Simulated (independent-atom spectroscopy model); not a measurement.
Line intensities are computed for a thin foil, without absorption or detector efficiency. Only a fixed set of main lines is modelled (Kα, Kβ; from Sc Lℓ, Lη, Lα, Lβ1-4,6,15, Lγ1-3; from Gd Mα and Mβ, which are rough), and Siegbahn partners within 80 eV are merged at their weighted mean. Lines under 0.5 % are left out. Conditions: 200 keV beam, spectrum up to 40 keV.

Question: Every element of the compound shows at least one peak. Which elements are present, and in what ratio?

| energy (keV) | relative intensity |
| --- | --- |
| 0.183 | 11.7 |
| 0.525 | 100.0 |
| 2.010 | 34.9 |
| 2.136 | 1.6 |
| 2.347 | 63.5 |
| 2.444 | 32.8 |
| 9.184 | 2.1 |
| 10.450 | 4.0 |
| 10.551 | 35.0 |
| 12.142 | 0.51 |
| 12.307 | 1.7 |
| 12.614 | 13.5 |
| 12.620 | 7.5 |
| 12.794 | 1.9 |
| 14.765 | 2.7 |
| 15.216 | 0.53 |

In this model the signal per atom, relative to the largest, is 0.184 for the peak at 0.183, 0.315 for the peak at 0.525, 0.550 for the peak at 2.010, 1.00 for the peak at 2.347.

Answer: BPPbO₅. Assignments: 0.183 B Kα1,2, 0.525 O Kα1,2, 2.010 P Kα1,2, 2.136 P Kβ1,3, 2.347 Pb Mα1,2, 2.444 Pb Mβ, 9.184 Pb Lℓ, 10.450 Pb Lα2, 10.551 Pb Lα1, 12.142 Pb Lβ6, 12.307 Pb Lβ4, 12.614 Pb Lβ1, 12.620 Pb Lβ2,15, 12.794 Pb Lβ3, 14.765 Pb Lγ1, 15.216 Pb Lγ3. Intensity over signal per atom gives B 11.7/0.184 ≈ 64, O 100.0/0.315 ≈ 320, P 34.9/0.550 ≈ 64, Pb 63.5/1.00 ≈ 64, in the ratio 1 : 5 : 1 : 1.
